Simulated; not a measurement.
Level of theory: DFT PBE, scalar-relativistic, plane waves, PAW. All cells share a 420 eV cutoff and Γ-centred k meshes spaced at most about 0.3 Å⁻¹ (about 0.25 or finer for metals, 2π included). No spin polarisation.

Temperature and zero-point effects are left out.

Compare these two cells of NbW, each relaxed at this level.

A.

```cif
data_structure
_symmetry_space_group_name_H-M 'Cmcm'
_symmetry_Int_Tables_number 63
_cell_length_a 3.0860
_cell_length_b 10.2381
_cell_length_c 4.5008
_cell_angle_alpha 90.000
_cell_angle_beta 90.000
_cell_angle_gamma 90.000
_cell_volume 142.20
loop_
_atom_site_label
_atom_site_type_symbol
_atom_site_symmetry_multiplicity
_atom_site_Wyckoff_symbol
_atom_site_fract_x
_atom_site_fract_y
_atom_site_fract_z
_atom_site_occupancy
Nb1 Nb 4 c 0.50000 0.64982 0.75000 1
W1 W 4 c 0.50000 0.91529 0.75000 1
```

B.

```cif
data_structure
_symmetry_space_group_name_H-M 'P4/mmm'
_symmetry_Int_Tables_number 123
_cell_length_a 2.6984
_cell_length_b 2.6984
_cell_length_c 4.7765
_cell_angle_alpha 90.000
_cell_angle_beta 90.000
_cell_angle_gamma 90.000
_cell_volume 34.78
loop_
_atom_site_label
_atom_site_type_symbol
_atom_site_symmetry_multiplicity
_atom_site_Wyckoff_symbol
_atom_site_fract_x
_atom_site_fract_y
_atom_site_fract_z
_atom_site_occupancy
Nb1 Nb 1 a 0.00000 0.00000 0.00000 1
W1 W 1 d 0.50000 0.50000 0.50000 1
```

Task: Which would you expect to be lower, and how large is the difference?

Result: B is lower, by 257 meV/atom. A has space group Cmcm (No. 63), 17.8 Å³/atom and no gap on its mesh; B has space group P4/mmm (No. 123), 17.4 Å³/atom and no gap. Counting all near atoms (those within 1.25 times the shortest distance at each site; a plus sign parts nearer from farther groups), A has Nb 9, W 11 and B has Nb 4+8, W 4+8. Even the lower one lies +0.24 eV/atom against the reference forms of the elements (uncorrected), so neither is stable at this level. In A, around Nb lie 7 W at 2.72–2.85 Å, 2 Nb at 3.09 Å and 4 Nb at 3.41 Å; around W lie 7 Nb at 2.72–2.85 Å, 2 W at 2.84 Å and 2 W at 3.09 Å. In B, around Nb lie 4 Nb at 2.70 Å and 8 W at 3.06 Å; W is surrounded by 4 W at 2.70 Å and 8 Nb at 3.06 Å. Both come from invented guesses. The lowest form computed isn't among them: it has Nb and W ordered on bcc sites, space group Cmmm (No. 65), 16.9 Å³/atom, is reached from a Materials Project cell and lies 287 meV/atom below the best shown.

Spin–orbit coupling, which can matter for W, is left out. Cells relaxed within their symmetry can be saddle points. Some candidate types were left out of the draw beforehand, so a known form may be missing.
